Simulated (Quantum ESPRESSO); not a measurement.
# NbRu (P4/mmm) in Quantum ESPRESSO: further runs, part 2 of 2

Quantum ESPRESSO 7.5. The steps go on from the part before.

### 3 Single point, LDA, 14.30 Å³/atom

pw.in reads:

```
&CONTROL
  calculation = 'scf'
  prefix = 'pwscf'
  outdir = './tmp'
  pseudo_dir = './pseudo'
  tstress = .true.
  disk_io = 'nowf'
/
&SYSTEM
  ibrav = 0
  nat = 2
  ntyp = 2
  ecutwfc = 45
  ecutrho = 360
  nbnd = 22
  occupations = 'smearing'
  smearing = 'fd'
  degauss = 0.00367493
/
&ELECTRONS
  conv_thr = 4d-10
  electron_maxstep = 120
  mixing_beta = 0.5
/
ATOMIC_SPECIES
Ru   101.0700 ru_lda_v1.2.uspp.F.UPF
Nb    92.9064 nb_lda_v1.uspp.F.UPF
CELL_PARAMETERS angstrom
   2.9387583261    0.0000000000    0.0000000000
   0.0000000000    2.9387583261    0.0000000000
   0.0000000000    0.0000000000    3.3110010475
ATOMIC_POSITIONS crystal
Ru     0.5000000000    0.5000000000    0.5000000000
Nb     0.0000000000    0.0000000000    0.0000000000
K_POINTS automatic
9 9 8 0 0 0
```

Potentials or basis: GBRV 1.5 LDA.

Launch:

```console
OMP_NUM_THREADS=1 mpirun -n 2 pw.x -nk 2 -in pw.in > pw.out
```

pw.out:

```text
This program is part of the open-source Quantum ESPRESSO suite
     for quantum simulation of materials; please cite
[... 13 lines left out ...]
     --------------------
     sticks:   dense  smooth     PW     G-vecs:    dense   smooth      PW
     Sum         885     437    137                22281     7895    1431

     Using Slab Decomposition

     bravais-lattice index     =            0
     lattice parameter (alat)  =       5.5534  a.u.
     unit-cell volume          =     192.9673 (a.u.)^3
     number of atoms/cell      =            2
     number of atomic types    =            2
     number of electrons       =        29.00
     number of Kohn-Sham states=           22
     kinetic-energy cutoff     =      45.0000  Ry
     charge density cutoff     =     360.0000  Ry
     scf convergence threshold =      4.0E-10
     mixing beta               =       0.5000
     number of iterations used =            8  plain     mixing
     Exchange-correlation= SLA  PZ   NOGX NOGC
                           (   1   1   0   0   0   0   0)

     celldm(1)=   5.553448  celldm(2)=   0.000000  celldm(3)=   0.000000
     celldm(4)=   0.000000  celldm(5)=   0.000000  celldm(6)=   0.000000

     crystal axes: (cart. coord. in units of alat)
               a(1) = (   1.000000   0.000000   0.000000 )
               a(2) = (   0.000000   1.000000   0.000000 )
               a(3) = (   0.000000   0.000000   1.126667 )

     reciprocal axes: (cart. coord. in units 2 pi/alat)
               b(1) = (  1.000000  0.000000  0.000000 )
               b(2) = (  0.000000  1.000000  0.000000 )
               b(3) = (  0.000000  0.000000  0.887574 )

     PseudoPot. # 1 for Ru read from file:
     ru_lda_v1.2.uspp.F.UPF
     Pseudo is Ultrasoft + core correction, Zval = 16.0
     Generated by new atomic code, or converted to UPF format
     Using radial grid of  967 points,  6 beta functions with:
                l(1) =   0
                l(2) =   0
                l(3) =   1
                l(4) =   1
                l(5) =   2
                l(6) =   2
     Q(r) pseudized with  8 coefficients,  rinner =    1.300   1.300   1.300
                                                       1.300   1.300

     PseudoPot. # 2 for Nb read from file:
     nb_lda_v1.uspp.F.UPF
     Pseudo is Ultrasoft + core correction, Zval = 13.0
     Generated by new atomic code, or converted to UPF format
     Using radial grid of  887 points,  6 beta functions with:
                l(1) =   0
                l(2) =   0
                l(3) =   1
                l(4) =   1
                l(5) =   2
                l(6) =   2
     Q(r) pseudized with  6 coefficients,  rinner =    1.000   1.000   1.000
                                                       1.000   1.000

     atomic species   valence    mass     pseudopotential
     Ru               16.00   101.07000     Ru( 1.00)
     Nb               13.00    92.90640     Nb( 1.00)

     16 Sym. Ops., with inversion, found

   Cartesian axes

     site n.     atom                  positions (alat units)
         1        Ru     tau(   1) = (   0.5000000   0.5000000   0.5633333  )
         2        Nb     tau(   2) = (   0.0000000   0.0000000   0.0000000  )

     number of k points=    75  Fermi-Dirac smearing, width (Ry)=  0.0037
                       cart. coord. in units 2pi/alat
        k(    1) = (   0.0000000   0.0000000   0.0000000), wk =   0.0030864
        k(    2) = (   0.0000000   0.0000000   0.1109467), wk =   0.0061728
        k(    3) = (   0.0000000   0.0000000   0.2218935), wk =   0.0061728
        k(    4) = (   0.0000000   0.0000000   0.3328402), wk =   0.0061728
        k(    5) = (   0.0000000   0.0000000  -0.4437870), wk =   0.0030864
        k(    6) = (   0.0000000   0.1111111   0.0000000), wk =   0.0123457
[... 67 lines left out ...]
        k(   74) = (   0.4444444   0.4444444   0.3328402), wk =   0.0246914
        k(   75) = (   0.4444444   0.4444444  -0.4437870), wk =   0.0123457

     Dense  grid:    22281 G-vectors     FFT dimensions: (  36,  36,  40)

     Smooth grid:     7895 G-vectors     FFT dimensions: (  24,  24,  27)

     Check: negative core charge=   -0.000001

     Initial potential from superposition of free atoms

     starting charge      27.9978, renormalised to      29.0000

     negative rho (up, down):  6.669E-02 0.000E+00
     Starting wfcs are   26 randomized atomic wfcs

     Self-consistent Calculation

     iteration #  1     ecut=    45.00 Ry     beta= 0.50
     Davidson diagonalization with overlap
     ethr =  1.00E-02,  avg # of iterations =  4.0

     negative rho (up, down):  6.585E-02 0.000E+00

     total energy              =    -312.43270932 Ry
     estimated scf accuracy    <       0.70507623 Ry

     iteration #  2     ecut=    45.00 Ry     beta= 0.50
     Davidson diagonalization with overlap
     ethr =  2.43E-03,  avg # of iterations =  2.0

     negative rho (up, down):  6.606E-02 0.000E+00

     total energy              =    -312.52269329 Ry
     estimated scf accuracy    <       0.05300657 Ry

     iteration #  3     ecut=    45.00 Ry     beta= 0.50
     Davidson diagonalization with overlap
     ethr =  1.83E-04,  avg # of iterations =  2.9

     negative rho (up, down):  6.636E-02 0.000E+00

     total energy              =    -312.50923792 Ry
     estimated scf accuracy    <       0.37762546 Ry

     iteration #  4     ecut=    45.00 Ry     beta= 0.50
     Davidson diagonalization with overlap
     ethr =  1.83E-04,  avg # of iterations =  2.1
[... 37 lines left out ...]
     negative rho (up, down):  6.648E-02 0.000E+00

     total energy              =    -312.54967059 Ry
     estimated scf accuracy    <          7.1E-09 Ry

     iteration #  9     ecut=    45.00 Ry     beta= 0.50
     Davidson diagonalization with overlap
     ethr =  2.45E-11,  avg # of iterations =  1.9

     negative rho (up, down):  6.648E-02 0.000E+00

     total energy              =    -312.54967059 Ry
     estimated scf accuracy    <          5.2E-10 Ry

     iteration # 10     ecut=    45.00 Ry     beta= 0.50
     Davidson diagonalization with overlap
     ethr =  1.78E-12,  avg # of iterations =  3.1

     negative rho (up, down):  6.648E-02 0.000E+00

     End of self-consistent calculation

          k = 0.0000 0.0000 0.0000 (   977 PWs)   bands (ev):

   -49.5546 -31.8108 -19.6897 -19.5419 -19.5419  -7.8365  -7.5960  -7.5960
    15.5053  16.7717  17.0667  20.6669  20.6669  21.7891  23.4859  25.1012
    27.4297  27.6692  27.6692  30.6300  33.7556  33.7556

          k = 0.0000 0.0000 0.1109 (   977 PWs)   bands (ev):

   -49.5538 -31.8103 -19.6932 -19.5399 -19.5399  -7.8872  -7.5991  -7.5991
    15.8266  17.0208  17.2213  20.7368  20.7368  21.8793  23.0985  25.0495
    26.9366  26.9366  27.2370  29.8458  34.8245  34.8245

          k = 0.0000 0.0000 0.2219 (   985 PWs)   bands (ev):

   -49.5520 -31.8092 -19.7016 -19.5351 -19.5351  -8.0079  -7.6066  -7.6066
    16.7064  17.6721  17.6771  20.9510  20.9510  22.1215  22.1384  24.7835
    25.5748  25.5748  26.7569  28.2237  37.1656  37.1656

          k = 0.0000 0.0000 0.3328 (   986 PWs)   bands (ev):

   -49.5502 -31.8080 -19.7099 -19.5302 -19.5302  -8.1264  -7.6142  -7.6142
    17.8507  18.3570  18.4310  21.0024  21.2789  21.2789  22.4129  24.0802
    24.3932  24.3932  26.2398  26.9275  39.8404  39.8419

          k = 0.0000 0.0000-0.4438 (   982 PWs)   bands (ev):

   -49.5494 -31.8075 -19.7132 -19.5282 -19.5282  -8.1748  -7.6173  -7.6173
    18.5119  18.7594  18.8828  20.3034  21.4874  21.4874  22.5556  23.5233
    23.8797  23.8797  26.0068  26.5013  38.7569  40.2545
[... 399 lines left out ...]
   -49.5140 -31.6564 -19.7641 -19.7621 -19.6337  -8.2334  -8.2272  -7.7750
    17.2220  17.5016  18.3352  18.4383  23.1508  23.9619  24.6642  25.0051
    26.2079  27.7702  28.9314  29.7416  35.2735  35.9108

          k = 0.4444 0.4444 0.2219 (   992 PWs)   bands (ev):

   -49.5126 -31.6492 -19.7551 -19.7547 -19.6600  -8.2516  -8.2500  -7.8701
    17.9606  18.1804  18.6831  18.8626  22.4632  22.5986  24.1341  24.2095
    26.3682  27.7481  30.8475  31.6919  33.6246  35.7924

          k = 0.4444 0.4444 0.3328 (   987 PWs)   bands (ev):

   -49.5112 -31.6421 -19.7472 -19.7460 -19.6863  -8.2728  -8.2696  -7.9639
    18.7667  19.0625  19.2755  19.6067  21.2844  21.3139  23.4321  23.9907
    26.5389  27.7764  32.3349  32.5540  33.5860  35.0435

          k = 0.4444 0.4444-0.4438 (   980 PWs)   bands (ev):

   -49.5106 -31.6391 -19.7441 -19.7423 -19.6972  -8.2822  -8.2768  -8.0023
    19.2950  19.4292  19.9240  20.2338  20.4336  20.5353  22.9028  23.9535
    26.6131  27.7910  31.8909  33.4984  34.1224  34.7440

     the Fermi energy is    23.2524 ev

!    total energy              =    -312.54967059 Ry
     estimated scf accuracy    <          2.0E-12 Ry
     smearing contrib. (-TS)   =      -0.00167030 Ry
     internal energy E=F+TS    =    -312.54800029 Ry

     The total energy is F=E-TS. E is the sum of the following terms:
     one-electron contribution =     -44.94701671 Ry
     hartree contribution      =      43.10376361 Ry
     xc contribution           =     -44.35458405 Ry
     ewald contribution        =    -266.35016313 Ry

     convergence has been achieved in  10 iterations

     Computing stress (Cartesian axis) and pressure

     negative rho (up, down):  6.648E-02 0.000E+00
          total   stress  (Ry/bohr**3)                   (kbar)     P=      178.83
   0.00124541   0.00000000   0.00000000          183.21        0.00        0.00
   0.00000000   0.00124541   0.00000000            0.00      183.21        0.00
   0.00000000   0.00000000   0.00115611            0.00        0.00      170.07

=------------------------------------------------------------------------------=
   JOB DONE.
=------------------------------------------------------------------------------=
```

Run time: 22 s. Hardware: 2 MPI ranks of Arm Neoverse N1, shared host; peak memory 0.2 GiB.

Results:

```yaml
Free_energy: -4252.4549 eV
Pressure: 17.9 GPa
Band_gap_on_the_k_mesh: none (metal or under the smearing width)
```

### 4 Single point, LDA, 14.60 Å³/atom

pw.in: that of step 3 with these lines changed.

```diff
@@ -28,5 +28,5 @@
 CELL_PARAMETERS angstrom
-   2.9387583261    0.0000000000    0.0000000000
-   0.0000000000    2.9387583261    0.0000000000
-   0.0000000000    0.0000000000    3.3110010475
+   2.9594544892    0.0000000000    0.0000000000
+   0.0000000000    2.9594544892    0.0000000000
+   0.0000000000    0.0000000000    3.3343187245
 ATOMIC_POSITIONS crystal
```

Launch:

```console
OMP_NUM_THREADS=1 mpirun -n 2 pw.x -nk 2 -in pw.in > pw.out
```

Run time: 22 s. Hardware: 2 MPI ranks of Arm Neoverse N1, shared host; peak memory 0.2 GiB.

The run converged. Its results:

| Item | Value |
| --- | --- |
| Free energy | -4252.5106 eV |
| Pressure | 11.0 GPa |
| Band gap on the k mesh | none (metal or under the smearing width) |

### 5 Single point, LDA, 14.91 Å³/atom

pw.in: that of step 4 with these lines changed.

```diff
@@ -28,5 +28,5 @@
 CELL_PARAMETERS angstrom
-   2.9594544892    0.0000000000    0.0000000000
-   0.0000000000    2.9594544892    0.0000000000
-   0.0000000000    0.0000000000    3.3343187245
+   2.9798651651    0.0000000000    0.0000000000
+   0.0000000000    2.9798651651    0.0000000000
+   0.0000000000    0.0000000000    3.3573147527
 ATOMIC_POSITIONS crystal
```

Launch:

```console
OMP_NUM_THREADS=1 mpirun -n 2 pw.x -nk 2 -in pw.in > pw.out
```

It took 22 s on 2 MPI ranks of Arm Neoverse N1, shared host; peak memory 0.2 GiB.

The run converged. Its results:

* Free energy: -4252.5415 eV
* Pressure: 4.8 GPa
* Band gap on the k mesh: none (metal or under the smearing width)

### 6 Single point, LDA, 15.21 Å³/atom

pw.in: that of step 5 with these lines changed.

```diff
@@ -28,5 +28,5 @@
 CELL_PARAMETERS angstrom
-   2.9798651651    0.0000000000    0.0000000000
-   0.0000000000    2.9798651651    0.0000000000
-   0.0000000000    0.0000000000    3.3573147527
+   3.0000000000    0.0000000000    0.0000000000
+   0.0000000000    3.0000000000    0.0000000000
+   0.0000000000    0.0000000000    3.3800000000
 ATOMIC_POSITIONS crystal
```

Potentials or basis: GBRV 1.5 LDA.

Launch:

```console
OMP_NUM_THREADS=1 mpirun -n 2 pw.x -nk 2 -in pw.in > pw.out
```

Run time: 22 s. Hardware: 2 MPI ranks of Arm Neoverse N1, shared host; peak memory 0.2 GiB.

Results (log left out):

```
Free energy            : -4252.5500 eV
Pressure               : -0.7 GPa
Band gap on the k mesh : none (metal or under the smearing width)
```

### 7 Single point, LDA, 15.51 Å³/atom

pw.in: that of step 6 with these lines changed.

```diff
@@ -28,5 +28,5 @@
 CELL_PARAMETERS angstrom
-   3.0000000000    0.0000000000    0.0000000000
-   0.0000000000    3.0000000000    0.0000000000
-   0.0000000000    0.0000000000    3.3800000000
+   3.0198681287    0.0000000000    0.0000000000
+   0.0000000000    3.0198681287    0.0000000000
+   0.0000000000    0.0000000000    3.4023847583
 ATOMIC_POSITIONS crystal
```

Launch:

```console
OMP_NUM_THREADS=1 mpirun -n 2 pw.x -nk 2 -in pw.in > pw.out
```

It took 22 s on 2 MPI ranks of Arm Neoverse N1, shared host; peak memory 0.2 GiB.

The run converged. Its results:

- Free energy: -4252.5386 eV
- Pressure: -5.7 GPa
- Band gap on the k mesh: none (metal or under the smearing width)

### 8 Single point, LDA, 15.82 Å³/atom

pw.in: that of step 7 with these lines changed.

```diff
@@ -28,5 +28,5 @@
 CELL_PARAMETERS angstrom
-   3.0198681287    0.0000000000    0.0000000000
-   0.0000000000    3.0198681287    0.0000000000
-   0.0000000000    0.0000000000    3.4023847583
+   3.0394782115    0.0000000000    0.0000000000
+   0.0000000000    3.0394782115    0.0000000000
+   0.0000000000    0.0000000000    3.4244787849
 ATOMIC_POSITIONS crystal
```

Launch:

```console
OMP_NUM_THREADS=1 mpirun -n 2 pw.x -nk 2 -in pw.in > pw.out
```

It took 25 s on 2 MPI ranks of Arm Neoverse N1, shared host; peak memory 0.2 GiB.

It converged, with:

```yaml
Free_energy: -4252.5090 eV
Pressure: -10.3 GPa
Band_gap_on_the_k_mesh: none (metal or under the smearing width)
```

### 9 Single point, LDA, 16.12 Å³/atom

pw.in: that of step 8 with these lines changed.

```diff
@@ -28,5 +28,5 @@
 CELL_PARAMETERS angstrom
-   3.0394782115    0.0000000000    0.0000000000
-   0.0000000000    3.0394782115    0.0000000000
-   0.0000000000    0.0000000000    3.4244787849
+   3.0588384673    0.0000000000    0.0000000000
+   0.0000000000    3.0588384673    0.0000000000
+   0.0000000000    0.0000000000    3.4462913398
 ATOMIC_POSITIONS crystal
```

Potentials or basis: GBRV 1.5 LDA.

Launch:

```console
OMP_NUM_THREADS=1 mpirun -n 2 pw.x -nk 2 -in pw.in > pw.out
```

Run time: 23 s. Hardware: 2 MPI ranks of Arm Neoverse N1, shared host; peak memory 0.2 GiB.

The run converged. Its results:

- Free energy: -4252.4631 eV
- Pressure: -14.3 GPa
- Band gap on the k mesh: none (metal or under the smearing width)

### 10 Equation of state, LDA

Potentials or basis: GBRV 1.5 LDA.

This step only gathers the single runs of the series.

Results:

```
Equilibrium volume                        : 15.18 Å³/atom
Bulk modulus at fixed shape and positions : 266 GPa
Pressure derivative of the bulk modulus   : 4.2
```

Energy against volume, from the lowest point:
```tsv
volume (Å³/atom)	energy (meV/atom)
14.297	47.57
14.602	19.71
14.906	4.28
15.210	0.00
15.514	5.72
15.818	20.54
16.123	43.50
```

Caveat: the cell was scaled at fixed shape and fractional positions, which overstates the stiffness of a crystal with free parameters, most of all of layers and chains.
